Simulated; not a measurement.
A plane-wave DFT run (scalar-relativistic PAW potentials unless the input names others): input and command.

```yaml
crystal:
  lattice:
    - [-1.5771801398, 1.579151615, 1.579151615]
    - [1.5771801398, -1.5752086646, 1.5752086646]
    - [1.5771801398, 1.5752086646, -1.5752086646]
  atoms:
    - { symbol: W, position: [0.0, 0.0, 0.0] }
basis:
  ecutwfc: 420
kpoints:
  mp_grid: { grid: [26, 26, 26] }
hamiltonian:
  xc: pbesol
scf:
  occupations: { method: gaussian, width: 0.15 }
  max_iter: 50
output:
  forces: true
  eigenvalues: true
  stress: true
total_charge: -6
```

```bash
dft run input.yaml --threads 1 --pin off --max-ram 2560MiB --backend cpu --events-out ev --progress --plain --runs-dir out
```

Abridged log:
```
Basis set: ecut = 420 eV, 321 PW (Γ), exchange–correlation on 40×40×40 points (8 copies of the dense FFT grid, shifted against one another)
Bands: 14, of which v1, the nominal top of the filled ones, is band 10 counted from 1 (9 counted from 0)
Symmetry: 8 space group operations
k-points: 2471 of 17576
SCF iter   1: F=—  HF=-10141.825935 eV  |F-HF|=—  |Δ(HF+E_count)|=         —  Δρ=8.06e-1  dr2=1.01e2  ethr=1.77e-3  ⟨swp⟩=4.7  Hψ=154988  notcnv=0
SCF iter   2: F=—  HF=-10107.377614 eV  |F-HF|=—  |Δ(HF+E_count)|=    3.44e1  Δρ=3.92e-1  dr2=2.37e1  ethr=1.77e-3  ⟨swp⟩=4.0  Hψ=123663  notcnv=0  defer=292
SCF iter   3: F=—  HF=-10098.423318 eV  |F-HF|=—  |Δ(HF+E_count)|=    8.95e0  Δρ=4.38e-2  dr2=2.66e-1  ethr=1.77e-3  ⟨swp⟩=4.3  Hψ=121097  notcnv=0  defer=269
SCF iter   4: F=—  HF=-10098.445744 eV  |F-HF|=—  |Δ(HF+E_count)|=   2.24e-2  Δρ=1.78e-2  dr2=4.56e-2  ethr=1.33e-3  ⟨swp⟩=2.3  Hψ=86526  notcnv=0  defer=2
SCF iter   5: F=—  HF=-10098.428080 eV  |F-HF|=—  |Δ(HF+E_count)|=   1.77e-2  Δρ=3.95e-3  dr2=2.07e-3  ethr=2.28e-4  ⟨swp⟩=2.8  Hψ=59454  notcnv=0
SCF iter   6: F=—  HF=-10098.427282 eV  |F-HF|=—  |Δ(HF+E_count)|=   7.98e-4  Δρ=6.48e-4  dr2=5.43e-5  ethr=1.03e-5  ⟨swp⟩=2.6  Hψ=55938  notcnv=0
SCF iter   7: F=—  HF=-10098.427261 eV  |F-HF|=—  |Δ(HF+E_count)|=   2.07e-5  Δρ=4.52e-5  dr2=2.30e-7  ethr=2.71e-7  ⟨swp⟩=2.3  Hψ=54599  notcnv=0
SCF iter   8: F=-10098.427261 eV  HF=-10098.427261 eV  |F-HF|=2.51e-10  |Δ(HF+E_count)|=   6.76e-8  Δρ=2.05e-6  dr2=3.73e-10  ethr=5.00e-10  ⟨swp⟩=6.3  Hψ=189846  notcnv=0
SCF 1 converged in 8 iterations: F = -10098.427261 eV  dr2 = 3.73e-10
SCF converged after 8 iterations
Free energy (F): -10098.427261 eV
Harris-Foulkes:  -10098.427261 eV  (|F-HF|=2.51e-10)
Internal energy: -10098.423263 eV  (E = F + TS)
E sigma→0 (E₀):  -10098.425262 eV
Entropy (-TS):   -0.003999 eV (-3.999 meV/atom)
Fermi energy:    31.493930 eV
--- Forces (eV/Å), atoms counted from 1 ---
  atom   1  W      0.00000000     0.00000000     0.00000000
--- Stress (GPa, compression-positive) ---
     -106.847219       0.000000       0.000000
        0.000000    -106.852498       0.334635
        0.000000       0.334635    -106.852498
  P = ⅓ Tr σ = -106.8507 GPa (-1068.507 kbar)
```

What should be changed?

The fault is a net charge on a solid that should be neutral, 6 electrons a cell too many, offset by a uniform background, so that energy and pressure hang on that convention (total_charge: not typed → -6, the first being the value of the sound run). Setting it back cures it. The run converged all the same, with a total energy on another zero, pressure -106.85 GPa (with the neutralising background of the charged cell), largest force 0.000 eV/Å, no gap on the mesh, so convergence alone doesn't show that an input is right. A reference run from the same start on usual settings converged with pressure -0.11 GPa, largest force 0.000 eV/Å, no gap on the mesh.

It took 17 s on 1 thread of Intel(R) Xeon(R) 6975P-C (Granite Rapids), with other jobs on the host, peak memory 0.78 GiB.